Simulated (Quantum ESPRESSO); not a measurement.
# Ge (Cmmm) in Quantum ESPRESSO: further runs

Runs on Ge. Level: LDA. Tasks: single point, equation of state.

All numbers are computed with Quantum ESPRESSO 7.5; they aren't measurements. Logs are shortened: lines on timing, memory, paths and dates and some standing lists are left out, and cuts for length are marked.

### 1 The structure

Symmetry: Cmmm, No. 65, orthorhombic system. Conventional cell: a = 2.794 Å, b = 5.201 Å, c = 2.698 Å, α = 90.00°, β = 90.00°, γ = 90.00°. Ge (site symmetry mmm) has 8 Ge at 2.70 to 2.95 Å as nearest neighbours.

This isn't the form of Ge at room conditions, which is diamond.

### 2 Single point, LDA, 18.43 Å³/atom

File pw.in:

```
&CONTROL
  calculation = 'scf'
  prefix = 'pwscf'
  outdir = './tmp'
  pseudo_dir = './pseudo'
  tprnfor = .true.
  tstress = .true.
  disk_io = 'nowf'
/
&SYSTEM
  ibrav = 0
  nat = 1
  ntyp = 1
  ecutwfc = 78
  nbnd = 13
  occupations = 'smearing'
  smearing = 'fd'
  degauss = 0.00367493
/
&ELECTRONS
  conv_thr = 2d-10
  electron_maxstep = 120
  mixing_beta = 0.5
/
ATOMIC_SPECIES
Ge    72.6300 Ge.upf
CELL_PARAMETERS angstrom
   1.3686277522   -2.5474293491    0.0000000000
   1.3686277522    2.5474293491    0.0000000000
   0.0000000000    0.0000000000    2.6431496057
ATOMIC_POSITIONS crystal
Ge     0.5000000000    0.5000000000    0.0000000000
K_POINTS automatic
11 11 10 0 0 0
```

Potentials or basis: PseudoDojo 0.4.1 SR LDA standard.

The run is started by

```sh
$ OMP_NUM_THREADS=1 pw.x -in pw.in > pw.out
```

pw.out:

```text
This program is part of the open-source Quantum ESPRESSO suite
     for quantum simulation of materials; please cite
[... 9 lines left out ...]
     --------------------
     sticks:   dense  smooth     PW     G-vecs:    dense   smooth      PW
     Sum         625     625    203                11549    11549    2163

     Using Slab Decomposition

     bravais-lattice index     =            0
     lattice parameter (alat)  =       5.4647  a.u.
     unit-cell volume          =     124.3758 (a.u.)^3
     number of atoms/cell      =            1
     number of atomic types    =            1
     number of electrons       =        14.00
     number of Kohn-Sham states=           13
     kinetic-energy cutoff     =      78.0000  Ry
     charge density cutoff     =     312.0000  Ry
     scf convergence threshold =      2.0E-10
     mixing beta               =       0.5000
     number of iterations used =            8  plain     mixing
     Exchange-correlation= SLA  PW   NOGX NOGC
                           (   1   4   0   0   0   0   0)

     celldm(1)=   5.464720  celldm(2)=   0.000000  celldm(3)=   0.000000
     celldm(4)=   0.000000  celldm(5)=   0.000000  celldm(6)=   0.000000

     crystal axes: (cart. coord. in units of alat)
               a(1) = (   0.473278  -0.880913   0.000000 )
               a(2) = (   0.473278   0.880913   0.000000 )
               a(3) = (   0.000000   0.000000   0.914014 )

     reciprocal axes: (cart. coord. in units 2 pi/alat)
               b(1) = (  1.056462 -0.567593  0.000000 )
               b(2) = (  1.056462  0.567593 -0.000000 )
               b(3) = ( -0.000000  0.000000  1.094076 )

     PseudoPot. # 1 for Ge read from file:
     Ge.upf
     Pseudo is Norm-conserving + core correction, Zval = 14.0
     Generated using ONCVPSP code by D. R. Hamann
     Using radial grid of 1524 points,  6 beta functions with:
                l(1) =   0
                l(2) =   0
                l(3) =   1
                l(4) =   1
                l(5) =   2
                l(6) =   2

     atomic species   valence    mass     pseudopotential
     Ge               14.00    72.63000     Ge( 1.00)

      8 Sym. Ops., with inversion, found

   Cartesian axes

     site n.     atom                  positions (alat units)
         1        Ge     tau(   1) = (   0.4732780   0.0000000   0.0000000  )

     number of k points=   216  Fermi-Dirac smearing, width (Ry)=  0.0037

     Number of k-points >= 100: set verbosity='high' to print them.

     Dense  grid:    11549 G-vectors     FFT dimensions: (  32,  32,  30)

     Initial potential from superposition of free atoms

     starting charge      13.9993, renormalised to      14.0000
     Starting wfcs are    9 randomized atomic wfcs +    4 random wfcs

     Self-consistent Calculation

     iteration #  1     ecut=    78.00 Ry     beta= 0.50
     Davidson diagonalization with overlap
     ethr =  1.00E-02,  avg # of iterations =  4.8

     Threshold (ethr) on eigenvalues was too large:
     Diagonalizing with lowered threshold

     Davidson diagonalization with overlap
     ethr =  2.83E-05,  avg # of iterations =  5.0

     total energy              =    -178.45485565 Ry
     estimated scf accuracy    <       0.00396417 Ry

     iteration #  2     ecut=    78.00 Ry     beta= 0.50
     Davidson diagonalization with overlap
     ethr =  2.83E-05,  avg # of iterations =  1.0

     total energy              =    -178.45501876 Ry
     estimated scf accuracy    <       0.00055155 Ry

     iteration #  3     ecut=    78.00 Ry     beta= 0.50
     Davidson diagonalization with overlap
     ethr =  3.94E-06,  avg # of iterations =  2.1

     total energy              =    -178.45506353 Ry
     estimated scf accuracy    <       0.00003835 Ry

     iteration #  4     ecut=    78.00 Ry     beta= 0.50
     Davidson diagonalization with overlap
     ethr =  2.74E-07,  avg # of iterations =  1.3

     total energy              =    -178.45506607 Ry
     estimated scf accuracy    <       0.00000097 Ry

     iteration #  5     ecut=    78.00 Ry     beta= 0.50
     Davidson diagonalization with overlap
     ethr =  6.92E-09,  avg # of iterations =  2.0

     total energy              =    -178.45506631 Ry
     estimated scf accuracy    <       0.00000004 Ry

     iteration #  6     ecut=    78.00 Ry     beta= 0.50
     Davidson diagonalization with overlap
     ethr =  2.61E-10,  avg # of iterations =  2.0

     total energy              =    -178.45506632 Ry
     estimated scf accuracy    <          4.3E-10 Ry

     iteration #  7     ecut=    78.00 Ry     beta= 0.50
     Davidson diagonalization with overlap
     ethr =  3.10E-12,  avg # of iterations =  2.1

     End of self-consistent calculation

     Number of k-points >= 100: set verbosity='high' to print the bands.

     the Fermi energy is    12.1129 ev

!    total energy              =    -178.45506632 Ry
     estimated scf accuracy    <          1.1E-10 Ry
     smearing contrib. (-TS)   =      -0.00026839 Ry
     internal energy E=F+TS    =    -178.45479793 Ry

     The total energy is F=E-TS. E is the sum of the following terms:
     one-electron contribution =     -68.22795283 Ry
     hartree contribution      =      44.96661653 Ry
     xc contribution           =     -42.92881391 Ry
     ewald contribution        =    -112.26464772 Ry

     convergence has been achieved in   7 iterations

     Forces acting on atoms (cartesian axes, Ry/au):

     atom    1 type  1   force =     0.00000000    0.00000000    0.00000000

     Total force =     0.000000     Total SCF correction =     0.000000

     Computing stress (Cartesian axis) and pressure

          total   stress  (Ry/bohr**3)                   (kbar)     P=      -18.36
  -0.00001830   0.00000000   0.00000000           -2.69        0.00        0.00
   0.00000000  -0.00024886   0.00000000            0.00      -36.61        0.00
   0.00000000   0.00000000  -0.00010735            0.00        0.00      -15.79

=------------------------------------------------------------------------------=
   JOB DONE.
=------------------------------------------------------------------------------=
```

Wall time 29 s (1 thread of Arm Neoverse V2, shared host); peak memory 0.09 GiB.

Results:

```yaml
Free_energy: -2428.0049 eV
Pressure: -1.8 GPa
Band_gap_on_the_k_mesh: none (metal or under the smearing width)
```

### 3 Single point, LDA, 18.82 Å³/atom

pw.in: that of step 2 with these lines changed.

```diff
@@ -27,5 +27,5 @@
 CELL_PARAMETERS angstrom
-   1.3686277522   -2.5474293491    0.0000000000
-   1.3686277522    2.5474293491    0.0000000000
-   0.0000000000    0.0000000000    2.6431496057
+   1.3782662934   -2.5653695835    0.0000000000
+   1.3782662934    2.5653695835    0.0000000000
+   0.0000000000    0.0000000000    2.6617639486
 ATOMIC_POSITIONS crystal
```

Potentials or basis: PseudoDojo 0.4.1 SR LDA standard.

The run is started by

```sh
$ OMP_NUM_THREADS=1 pw.x -in pw.in > pw.out
```

Run time: 30 s. Hardware: 1 thread of Arm Neoverse V2, shared host; peak memory 0.1 GiB.

It converged, with:

```
Free energy            : -2427.9987 eV
Pressure               : -3.3 GPa
Band gap on the k mesh : none (metal or under the smearing width)
```

### 4 Single point, LDA, 19.21 Å³/atom

pw.in: that of step 3 with these lines changed.

```diff
@@ -27,5 +27,5 @@
 CELL_PARAMETERS angstrom
-   1.3782662934   -2.5653695835    0.0000000000
-   1.3782662934    2.5653695835    0.0000000000
-   0.0000000000    0.0000000000    2.6617639486
+   1.3877718785   -2.5830623466    0.0000000000
+   1.3877718785    2.5830623466    0.0000000000
+   0.0000000000    0.0000000000    2.6801215215
 ATOMIC_POSITIONS crystal
```

The run is started by

```sh
$ OMP_NUM_THREADS=1 pw.x -in pw.in > pw.out
```

It took 30 s on 1 thread of Arm Neoverse V2, shared host; peak memory 0.1 GiB.

The run converged. Its results:

```
Free energy            : -2427.9891 eV
Pressure               : -4.6 GPa
Band gap on the k mesh : none (metal or under the smearing width)
```

### 5 Single point, LDA, 19.61 Å³/atom

pw.in: that of step 4 with these lines changed.

```diff
@@ -27,5 +27,5 @@
 CELL_PARAMETERS angstrom
-   1.3877718785   -2.5830623466    0.0000000000
-   1.3877718785    2.5830623466    0.0000000000
-   0.0000000000    0.0000000000    2.6801215215
+   1.3971490000   -2.6005160000    0.0000000000
+   1.3971490000    2.6005160000    0.0000000000
+   0.0000000000    0.0000000000    2.6982310000
 ATOMIC_POSITIONS crystal
```

The run is started by

```sh
$ OMP_NUM_THREADS=1 pw.x -in pw.in > pw.out
```

Run time: 31 s. Hardware: 1 thread of Arm Neoverse V2, shared host; peak memory 0.1 GiB.

The run converged. Its results:

```
Free energy            : -2427.9766 eV
Pressure               : -5.7 GPa
Band gap on the k mesh : none (metal or under the smearing width)
```

### 6 Single point, LDA, 20.00 Å³/atom

pw.in: that of step 5 with these lines changed.

```diff
@@ -27,5 +27,5 @@
 CELL_PARAMETERS angstrom
-   1.3971490000   -2.6005160000    0.0000000000
-   1.3971490000    2.6005160000    0.0000000000
-   0.0000000000    0.0000000000    2.6982310000
+   1.4064019120   -2.6177384622    0.0000000000
+   1.4064019120    2.6177384622    0.0000000000
+   0.0000000000    0.0000000000    2.7161006002
 ATOMIC_POSITIONS crystal
```

Potentials or basis: PseudoDojo 0.4.1 SR LDA standard.

The run is started by

```sh
$ OMP_NUM_THREADS=1 pw.x -in pw.in > pw.out
```

It took 31 s on 1 thread of Arm Neoverse V2, shared host; peak memory 0.1 GiB.

Results (log left out):

```yaml
Free_energy: -2427.9615 eV
Pressure: -6.7 GPa
Band_gap_on_the_k_mesh: none (metal or under the smearing width)
```

### 7 Single point, LDA, 20.39 Å³/atom

pw.in: that of step 6 with these lines changed.

```diff
@@ -27,5 +27,5 @@
 CELL_PARAMETERS angstrom
-   1.4064019120   -2.6177384622    0.0000000000
-   1.4064019120    2.6177384622    0.0000000000
-   0.0000000000    0.0000000000    2.7161006002
+   1.4155346479   -2.6347372402    0.0000000000
+   1.4155346479    2.6347372402    0.0000000000
+   0.0000000000    0.0000000000    2.7337381113
 ATOMIC_POSITIONS crystal
```

The run is started by

```sh
$ OMP_NUM_THREADS=1 pw.x -in pw.in > pw.out
```

Wall time 31 s (1 thread of Arm Neoverse V2, shared host); peak memory 0.1 GiB.

It converged, with:

```
Free energy            : -2427.9440 eV
Pressure               : -7.6 GPa
Band gap on the k mesh : none (metal or under the smearing width)
```

### 8 Single point, LDA, 20.78 Å³/atom

pw.in: that of step 7 with these lines changed.

```diff
@@ -27,5 +27,5 @@
 CELL_PARAMETERS angstrom
-   1.4155346479   -2.6347372402    0.0000000000
-   1.4155346479    2.6347372402    0.0000000000
-   0.0000000000    0.0000000000    2.7337381113
+   1.4245510352   -2.6515194585    0.0000000000
+   1.4245510352    2.6515194585    0.0000000000
+   0.0000000000    0.0000000000    2.7511509255
 ATOMIC_POSITIONS crystal
```

The run is started by

```sh
$ OMP_NUM_THREADS=1 pw.x -in pw.in > pw.out
```

Run time: 32 s. Hardware: 1 thread of Arm Neoverse V2, shared host; peak memory 0.1 GiB.

The run converged. Its results:

```yaml
Free_energy: -2427.9244 eV
Pressure: -8.4 GPa
Band_gap_on_the_k_mesh: none (metal or under the smearing width)
```

### 9 Equation of state, LDA

Potentials or basis: PseudoDojo 0.4.1 SR LDA standard.

This step only gathers the single runs of the series.

What came out:

```
Equilibrium volume                        : 18.00 Å³/atom (rough: see the caveat)
Bulk modulus at fixed shape and positions : 81 GPa (rough)
```

Energy against volume, from the lowest point:
```csv
volume (Å³/atom),energy (meV/atom)
18.431,0.00
18.823,6.20
19.215,15.75
19.607,28.27
19.999,43.41
20.391,60.89
20.783,80.42
```

Caveat: the minimum lies near or beyond the end of the volumes run; the cell was scaled at fixed shape and fractional positions, which overstates the stiffness of a crystal with free parameters, most of all of layers and chains.
